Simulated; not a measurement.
# TaTi (Cmmm): a series of runs

The runs below take TaTi through relaxation of cell and atoms, with PBEsol.

All numbers are computed with an electronic-structure code; they aren't measurements. Logs are shortened: lines on timing, memory, paths and dates and some standing lists are left out, and cuts for length are marked.

## (1) The structure

It takes space group Cmmm (No. 65, orthorhombic). The conventional cell has a = 3.266 Å, b = 4.595 Å, c = 4.684 Å, α = 90.00°, β = 90.00°, γ = 90.00°. Ta (site symmetry mmm) has 4 Ta at 2.82 Å and 4 Ti at 2.86 Å as nearest neighbours. Ti (site symmetry mmm) has 4 Ti at 2.82 Å and 4 Ta at 2.86 Å as nearest neighbours.

The cell comes from a database or a generator and needn't be the stable form of this composition.

## (2) Relaxation of cell and atoms, PBEsol, target pressure 10 GPa, at which the enthalpy is minimised

File input.yaml:

```yaml
crystal:
  lattice:
    - [1.632875675, -2.29749265, 0.0]
    - [1.632875675, 2.29749265, 0.0]
    - [0.0, 0.0, 4.68412869]
  atoms:
    - { symbol: Ta, position: [0.0, 0.0, 0.0] }
    - { symbol: Ti, position: [0.5, 0.5, 0.5] }
hamiltonian:
  xc: pbesol
  pseudopotentials: { kind: paw }
kpoints:
  mp_grid: { grid: [10, 10, 6] }
scf:
  occupations: { method: fermi_dirac, width: 0.05 }
output:
  forces: true
  stress: true
  eigenvalues: true
  write_density: true
  write_potential: true
  elf: true
  volumetric_format: npy
relax:
  f_tol: 0.01
  max_steps: 40
  cell: { stress_tol: 0.05, p_target: 10.0 }
```

Potentials or basis: built-in PAW.

Launch:

```console
$ dft run input.yaml --threads 2 --pin off --max-ram 5632MiB --backend cpu --events-out ev --progress --plain --runs-dir out
```

The log of the run:

```text
Warning: RAYON_NUM_THREADS=2 ignored (pool sized by the plan → 2); use --threads N
Engine: dft, x86_64-unknown-linux-gnu
Pseudopotentials: kind: paw
Pseudopotential: Ta, paw, valence charge 13, recommended cutoff 420 eV (normal), Ta.paw
Pseudopotential: Ti, paw, valence charge 12, recommended cutoff 420 eV (normal), Ti.paw
Functional definition: PBEsol
  exchange = pbesol_x
  correlation = pbesol_c
Crystal: 2 atoms, lattice volume = 35.145 Å³
Basis set: ecut = 420 eV, 677 PW (Γ), exchange–correlation on 40×40×64 points (8 copies of the dense FFT grid, shifted against one another)
Bands: 17, of which v1, the nominal top of the filled ones, is band 13 counted from 1 (12 counted from 0)
Symmetry: 8 space group operations
Space group: Cmmm (ITA 65), of the structure as read, at distance tolerance 3.3e-5 Å
k-points: 124 of 600
Non-local potential: Ta, projectors of the file, l = 0: 3, l = 1: 2, l = 2: 2, l = 3: 1
Non-local potential: Ti, projectors of the file, l = 0: 3, l = 1: 2, l = 2: 3, l = 3: 1
PAW form: soft (Blöchl's): semilocal exchange-correlation on the pseudo side does not see the compensation charge
PAW frozen core: Ta, regenerated for the run's functional, and the local potential with it (the file was generated under x = pbe(κ = 0.804, μ = 0.2195149727645171), c = pbe(β = 0.06672455060314922))
PAW frozen core: Ti, regenerated for the run's functional, and the local potential with it (the file was generated under x = pbe(κ = 0.804, μ = 0.2195149727645171), c = pbe(β = 0.06672455060314922))
PAW one-centre angular grid: Ta, 590 points (default); XC on 64 Gauss nodes
PAW one-centre angular grid: Ti, 590 points (default); XC on 64 Gauss nodes
Initial density: superposition of atomic densities (neutral atoms: chi_scale 0, normalization atom), corrected by the library's trained network
Initial wavefunctions: pseudopotential atomic-orbital guess
Functional: x = pbesol(κ = 0.804, μ = 0.12345679012345678), c = pbesol(β = 0.046)
SCF iter   1: F=—  HF=-12280.286077 eV  |F-HF|=—  |Δ(HF+E_count)|=         —  Δρ=1.26e-2  dr2=1.36e-1  ethr=1.77e-3  ⟨swp⟩=4.7  Hψ=8811  notcnv=0
preconditioner: auto → none  [metal: Δε(μ)=0.004 eV  Ē_g=3.986 eV  σ=0.050 eV  W_gap=0.02  n_scr=6 (ndim 8)  ℏωp=18.8 eV  f_vac=0.000  D(μ)=3.84/eV (n_scr^D=42)  sad-step TF]
SCF iter   2: F=—  HF=-12280.283244 eV  |F-HF|=—  |Δ(HF+E_count)|=   2.83e-3  Δρ=1.03e-2  dr2=9.52e-2  ethr=5.44e-4  ⟨swp⟩=1.1  Hψ=3107  notcnv=0
SCF iter   3: F=—  HF=-12280.276370 eV  |F-HF|=—  |Δ(HF+E_count)|=   6.87e-3  Δρ=2.18e-3  dr2=1.95e-3  ethr=3.81e-4  ⟨swp⟩=2.0  Hψ=2642  notcnv=0
SCF iter   4: F=—  HF=-12280.276192 eV  |F-HF|=—  |Δ(HF+E_count)|=   1.78e-4  Δρ=5.46e-4  dr2=8.66e-5  ethr=7.80e-6  ⟨swp⟩=2.4  Hψ=3298  notcnv=0
SCF iter   5: F=—  HF=-12280.276170 eV  |F-HF|=—  |Δ(HF+E_count)|=   2.17e-5  Δρ=1.10e-4  dr2=1.31e-5  ethr=3.46e-7  ⟨swp⟩=2.2  Hψ=2925  notcnv=0
SCF iter   6: F=—  HF=-12280.276169 eV  |F-HF|=—  |Δ(HF+E_count)|=   1.23e-6  Δρ=2.44e-5  dr2=3.14e-7  ethr=5.24e-8  ⟨swp⟩=1.2  Hψ=2139  notcnv=0
SCF iter   7: F=-12280.276169 eV  HF=-12280.276169 eV  |F-HF|=1.21e-8  |Δ(HF+E_count)|=   7.46e-8  Δρ=6.63e-6  dr2=1.68e-8  ethr=4.00e-10  ⟨swp⟩=8.9  Hψ=13423  notcnv=0
SCF 1 converged in 7 iterations: F = -12280.276169 eV  dr2 = 1.68e-8
relax step   1: F+E_penalty+E_count = -12280.27616855 eV  Δ(F+E_penalty+E_count) = +0.000e0 eV  max|allowed force component| = 2.946e-29 eV/Å  Δτ_max = 0.0000 Å  P = -4.329 GPa  Ω = 35.145 Å³  (7 SCF iters, dr2 threshold 1.00e-7 eV, accepted)
Crystal: 2 atoms, lattice volume = 30.673 Å³
[... 93 lines left out ...]
SCF 8 converged in 6 iterations: F = -12280.236154 eV  dr2 = 1.27e-12
relax step   8: F+E_penalty+E_count = -12280.23615393 eV  Δ(F+E_penalty+E_count) = +4.767e-4 eV  max|allowed force component| = 3.826e-29 eV/Å  Δτ_max = 0.0000 Å  P = +9.995 GPa  Ω = 32.200 Å³  stress off target by 1.01e-2 GPa  SCF on the basis re-selected at this cell (its energy is not comparable with the rows above)  (6 SCF iters)
basis re-selected at this cell: Δ(F+E_penalty+E_count) = +4.767e-4 eV, ΔP = -0.008 GPa vs the last step (what re-selecting the basis moved, of the pressure what is left beyond the Pulay correction that the steps carried, after the strain that the cell walked since its last selection, with what the two solves' SCF thresholds leave and, on support functions, any second-order correction that the steps lacked; it is no measure of the basis error at this ecutwfc). This SCF's stress stands 1.01e-2 GPa from its target on what of the cell is left free (relax.cell.stress_tol is 5.00e-2 GPa) and its largest allowed force component is 3.83e-29 eV/Å (relax.f_tol is 1.00e-2 eV/Å): within both
SCF converged after 6 iterations
Free energy (F): -12280.236154 eV
Harris-Foulkes:  -12280.236154 eV  (|F-HF|=5.46e-12)
Internal energy: -12280.206518 eV  (E = F + TS)
E sigma→0 (E₀):  -12280.221336 eV
Entropy (-TS):   -0.029636 eV (-14.818 meV/atom)
Fermi energy:    17.574518 eV
--- Per-component energies (eV) ---
  E_band       = -216.879159
  E_kinetic    = 644.231499
  E_local      = -1257.798268  (includes V_loc(G=0)·N_el)
  E_nonlocal   = 28.320048
  E_hartree    = 491.532148
  E_xc         = -315.507595
  E_vxc        = -327.753859  (∫ρ·V_xc dr)
  E_paw        = -9295.964176  (= ΣΔE_a)
  E_vpaw       = -286.943152  (= ΣTr[D̂ρ^β])
  E_aug_tail   = 0.000259  (compensation charges beyond the density's cutoff)
  E_ewald      = -2575.373464
  E_core_change = 0.353031  (= ΣΔE_core)
  E_smearing   = -0.029636  (= −TS)
  E_closure    = 0.000000  (closes the sum)
  Σ components = -12280.236154   (vs F -12280.236154, Δ=0.00e0)
--- Forces (eV/Å), atoms counted from 1 ---
  atom   1  Ta    -0.00000000    -0.00000000     0.00000000
  atom   2  Ti     0.00000000     0.00000000     0.00000000
  max |Σ_I F_I| component: 7.49e-29 eV/Å
--- Stress (GPa, compression-positive) ---
        9.994920       0.000000       0.000000
        0.000000      10.000162      -0.000000
        0.000000      -0.000000       9.989926
  P = ⅓ Tr σ = 9.9950 GPa (99.950 kbar)
--- Band table (eV; the first three rows and the last of 124) ---
  k-point 0: bands = ["-49.2084", "-38.3793", "-16.1645", "-15.3446", "-15.0435", "-14.4903", "-14.4404", "-14.3753", "10.2657", "13.8503", "16.4377", "18.4265", "18.4910", "18.6182", "19.3496", "20.5584", "20.7229"]
  k-point 1: bands = ["-49.2083", "-38.3799", "-16.1100", "-15.3349", "-15.0435", "-14.5562", "-14.4518", "-14.3753", "10.5312", "13.8784", "16.5371", "18.3862", "18.4642", "18.7319", "18.7451", "20.4813", "20.7021"]
  k-point 2: bands = ["-49.2081", "-38.3810", "-15.9849", "-15.3149", "-15.0434", "-14.7042", "-14.4753", "-14.3753", "11.2032", "13.8009", "16.7977", "17.7661", "18.0975", "18.2424", "19.4567", "20.2226", "20.6613"]
  k-point 123: bands = ["-49.0507", "-38.2295", "-16.4373", "-15.8504", "-15.6490", "-15.1043", "-14.7718", "-14.6463", "14.1672", "15.2644", "15.8789", "16.5242", "18.9204", "18.9332", "19.4413", "19.7586", "22.0902"]
--- Relaxed structure (7 steps of the walk, 7 accepted, 1 SCFs on fresh bases) ---
  F+E_penalty+E_count = -12280.23615393 eV   max|allowed force component| = 3.826e-29 eV/Å   (the final SCF, on the basis selected at the relaxed cell)
  cell:  # Å, volume = 32.2004 Å³
    - [1.5784901450561475, -2.267876505228419, 7.753976246818472e-33]
    - [1.5784901450561475, 2.267876505228419, -8.186009754154723e-33]
    - [-6.1967379934025256e-34, -1.6249224071588846e-32, 4.497486194569679]
  atoms:
    - { symbol: Ta, position: [-2.090487765773476e-34, 2.4844127403554847e-34, 0.0] }
    - { symbol: Ti, position: [0.5000000000000001, 0.5000000000000001, 0.5] }
```

rho_z.tsv:

```text
# z_ang	rho[e/angstrom^3]
# format = dft-planar-average/11
# lattice	1.578490145	-2.267876505	0.000000000
# lattice	1.578490145	2.267876505	-0.000000000
# lattice	-0.000000000	-0.000000000	4.497486195
# sites	2
# site	73	0.000000000	0.000000000	-0.000000000
# site	22	1.578490145	-0.000000000	2.248743097
0.000000	1.335518e0
0.140546	1.306258e0
0.281093	1.203523e0
0.421639	1.014830e0
0.562186	7.732827e-1
0.702732	5.464084e-1
0.843279	3.861281e-1
0.983825	3.014349e-1
1.124372	2.668551e-1
1.264918	2.611412e-1
1.405464	2.886932e-1
1.546011	3.852457e-1
1.686557	5.964288e-1
1.827104	9.120669e-1
1.967650	1.244208e0
2.108197	1.483720e0
2.248743	1.568455e0
2.389290	1.483720e0
2.529836	1.244208e0
2.670382	9.120669e-1
2.810929	5.964288e-1
2.951475	3.852457e-1
3.092022	2.886932e-1
3.232568	2.611412e-1
3.373115	2.668551e-1
3.513661	3.014349e-1
3.654208	3.861281e-1
3.794754	5.464084e-1
3.935300	7.732827e-1
4.075847	1.014830e0
4.216393	1.203523e0
4.356940	1.306258e0
```

v_z.tsv:

```text
# z_ang	v_es[eV]	v_tot[eV]
# format = dft-planar-average/11
# xc	pbesol
# density_cutoff_ev	1680
# datasets	Ta=:simpson_from_first_knot:soft:shift=-1016877	Ti=:simpson_from_first_knot:soft:shift=-797321
# lattice	1.578490145	-2.267876505	0.000000000
# lattice	1.578490145	2.267876505	-0.000000000
# lattice	-0.000000000	-0.000000000	4.497486195
# sites	2
# site	73	0.000000000	0.000000000	-0.000000000
# site	22	1.578490145	-0.000000000	2.248743097
0.000000	-3.496054e0	-1.947281e1
0.140546	-2.665814e0	-1.847215e1
0.281093	-3.597551e-1	-1.565234e1
0.421639	2.930128e0	-1.153559e1
0.562186	6.557174e0	-6.872466e0
0.702732	9.968387e0	-2.391296e0
0.843279	1.282978e1	1.374347e0
0.983825	1.492056e1	4.066349e0
1.124372	1.599133e1	5.434877e0
1.264918	1.593031e1	5.483097e0
1.405464	1.466973e1	4.074799e0
1.546011	1.249718e1	1.423181e0
1.686557	1.002191e1	-1.713918e0
1.827104	7.744681e0	-4.649168e0
1.967650	5.995546e0	-6.917701e0
2.108197	4.910427e0	-8.325299e0
2.248743	4.545108e0	-8.795398e0
2.389290	4.910427e0	-8.325299e0
2.529836	5.995546e0	-6.917701e0
2.670382	7.744681e0	-4.649168e0
2.810929	1.002191e1	-1.713918e0
2.951475	1.249718e1	1.423181e0
3.092022	1.466973e1	4.074799e0
3.232568	1.593031e1	5.483097e0
3.373115	1.599133e1	5.434877e0
3.513661	1.492056e1	4.066349e0
3.654208	1.282978e1	1.374347e0
3.794754	9.968387e0	-2.391296e0
3.935300	6.557174e0	-6.872466e0
4.075847	2.930128e0	-1.153559e1
4.216393	-3.597551e-1	-1.565234e1
4.356940	-2.665814e0	-1.847215e1
```

It took 37 s on 2 threads of Intel Xeon at 2.50GHz (Skylake/Cascade Lake), shared host; peak memory 0.42 GiB.

What came out:

```
Free energy                                            : -12280.2362 eV
Relaxed volume                                         : 16.10 Å³/atom
Relaxed cell                                           : a = 2.763 Å, b = 2.763 Å, c = 4.497 Å, α = 90.00°, β = 90.00°, γ = 110.32°
Space group after relaxing (to 0.05 Å)                 : Cmmm (No. 65)
Energy change on relaxing (the enthalpy is what falls) : +20.0 meV/atom
Ionic steps                                            : 8
Pressure after relaxing                                : 10.0 GPa
Band gap on the k mesh                                 : none (metal or under the smearing width)
```

The path:
| step | energy change (eV) | largest force (eV/Å) | volume (Å³) |
| --- | --- | --- | --- |
| 1 | 0.0000 | 0.0000 | 35.15 |
| 2 | 0.1834 | 0.0000 | 30.67 |
| 3 | 0.0315 | 0.0000 | 32.36 |
| 4 | 0.0390 | 0.0000 | 32.22 |
| 5 | 0.0423 | 0.0000 | 32.16 |
| 6 | 0.0408 | 0.0000 | 32.18 |
| 7 | 0.0395 | 0.0000 | 32.20 |
| 8 | 0.0400 | 0.0000 | 32.20 |

Final structure:
```
Ta Ti
1.0
     1.57849   -2.26788    0.00000
     1.57849    2.26788    0.00000
     0.00000    0.00000    4.49749
Ta Ti
1 1
Direct
  0.00000 0.00000 0.00000
  0.50000 0.50000 0.50000
```

Levels at points of the mesh, in eV from the Fermi level:
```csv
k point,band 10,band 11,band 12,band 13,band 14,band 15
"(0.00, 0.00, 0.00)",-3.72,-1.14,0.85,0.92,1.04,1.78
"(0.00, 0.00, -0.50)",-3.99,-0.57,-0.12,0.27,0.47,2.56
"(0.00, -0.50, 0.00)",-1.74,-1.70,-0.74,-0.55,0.16,2.71
"(0.00, -0.50, -0.50)",-3.71,-1.41,-0.80,1.53,2.08,3.10
"(-0.50, -0.50, 0.00)",-3.44,-3.00,-1.02,1.62,3.38,4.15
"(-0.50, -0.50, -0.50)",-2.31,-1.70,-1.05,1.35,1.36,1.87
```

Caveat: the plane-wave basis is chosen anew once the cell has moved, so the energies of steps on either side of that aren't comparable; the PAW data sets come from PBE, with cores solved anew for the run's functional, which leaves a small shift of forces and pressure. Spin-orbit coupling is left out, which matters for the levels of Ta.

## (3) Relaxation of cell and atoms, PBEsol, target pressure 20 GPa, at which the enthalpy is minimised

Edit input.yaml of step 2 so:

```diff
@@ -19,6 +19,2 @@
   eigenvalues: true
-  write_density: true
-  write_potential: true
-  elf: true
-  volumetric_format: npy
 relax:
@@ -26,2 +22,2 @@
   max_steps: 40
-  cell: { stress_tol: 0.05, p_target: 10.0 }
+  cell: { stress_tol: 0.05, p_target: 20.0 }
```

Potentials or basis: built-in PAW.

Launch:

```console
$ dft run input.yaml --threads 2 --pin off --max-ram 5632MiB --backend cpu --events-out ev --progress --plain --runs-dir out
```

Wall time 31 s (2 threads of Intel Xeon at 2.50GHz (Skylake/Cascade Lake), shared host); peak memory 0.41 GiB.

The run converged. Its results:

- Free energy: -12280.0961 eV
- Relaxed volume: 15.34 Å³/atom
- Relaxed cell: a = 2.722 Å, b = 2.722 Å, c = 4.419 Å, α = 90.00°, β = 90.00°, γ = 110.43°
- Space group after relaxing (to 0.05 Å): Cmmm (No. 65)
- Energy change on relaxing (the enthalpy is what falls): +90.1 meV/atom
- Ionic steps: 7
- Pressure after relaxing: 20.0 GPa
- Band gap on the k mesh: none (metal or under the smearing width)

The path:
```
step  energy change (eV)  largest force (eV/Å)  volume (Å³)
   1              0.0000                0.0000        35.15
   2              0.2062                0.0000        30.50
   3              0.1788                0.0000        30.71
   4              0.1718                0.0000        30.75
   5              0.1767                0.0000        30.71
   6              0.1794                0.0000        30.69
   7              0.1801                0.0000        30.69
```

Final structure:
```
CELL_PARAMETERS angstrom
1.55304 -2.23568 0.00000
1.55304 2.23568 0.00000
0.00000 0.00000 4.41882
ATOMIC_POSITIONS crystal
Ta 0.00000 0.00000 0.00000
Ti 0.50000 0.50000 0.50000
```

Levels at points of the mesh, in eV from the Fermi level:
```
              k point  band 10  band 11  band 12  band 13  band 14  band 15
   (0.00, 0.00, 0.00)    -3.91    -1.25     0.85     0.91     1.09     2.05
  (0.00, 0.00, -0.50)    -3.98    -0.66    -0.13     0.25     0.49     2.67
  (0.00, -0.50, 0.00)    -1.84    -1.74    -0.75    -0.57     0.21     2.83
 (0.00, -0.50, -0.50)    -3.91    -1.55    -0.90     1.74     2.37     3.26
 (-0.50, -0.50, 0.00)    -3.72    -3.20    -1.14     1.81     3.57     4.39
(-0.50, -0.50, -0.50)    -2.46    -1.81    -1.12     1.40     1.40     1.95
```

Caveat: the plane-wave basis is chosen anew once the cell has moved, so the energies of steps on either side of that aren't comparable; the PAW data sets come from PBE, with cores solved anew for the run's functional, which leaves a small shift of forces and pressure. The run has no spin-orbit coupling, so splittings on Ta are missing.

(Part 1 of 2 ends here.)
